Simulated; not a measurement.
## Notes on CdPS3

```yaml
crystal:
  lattice:
    - [3.09167, 5.35493, 0.00000]
    - [-3.09167, 5.35493, 0.00000]
    - [-3.09167, 1.78497, 6.45423]
  atoms:
    - { symbol: Cd, position: [0.32910, 0.34180, 0.98730] }
    - { symbol: Cd, position: [0.67128, 0.65744, 0.01394] }
    - { symbol: P, position: [0.05670, 0.88660, 0.17000] }
    - { symbol: P, position: [0.94240, 0.11520, 0.82710] }
    - { symbol: S, position: [0.76510, 0.13620, 0.26030] }
    - { symbol: S, position: [0.09870, 0.50480, 0.26030] }
    - { symbol: S, position: [0.39650, 0.83840, 0.26030] }
    - { symbol: S, position: [0.23030, 0.86480, 0.74130] }
    - { symbol: S, position: [0.90490, 0.48900, 0.74130] }
    - { symbol: S, position: [0.60610, 0.16360, 0.74130] }
```

Method: r2SCAN, no spin polarisation; PAW, plane waves to 500 eV, 6×6×6 Γ-centred mesh, fermi-dirac occupations (width 0.1 eV), atoms fixed.

- Electronic structure: The gap is 2.43 eV, indirect (the least direct gap found is 2.88 eV). A semilocal functional usually gives too small a gap.
- Formation energy: -0.53 eV an atom against the elements' usual phases (free molecules for gases, crystals otherwise, with no correction for O₂ or N₂), so it is bound against them; other compounds may still compete. Relaxing would lower it.
- Charges: Bader charges in e: Cd +0.99, P +1.23 to +1.58, S -0.85 to -0.74. In the mean P gives up most and S takes most.
- Band edges: Within 0.7 eV of the edges, the states project mainly on S p (92 %) below the gap and on Cd s (34 %), S p (24 %) and S s (13 %) above it.
- Stress: The pressure is 2.3 GPa (compression positive), so with the atoms held at these fractions the cell would first expand.

Origin: a database entry at a rescaled volume.

Timing: the run behind this (10 atoms in its input) needed 3.8 min of wall time on one thread (processor not recorded). The program was a development build.
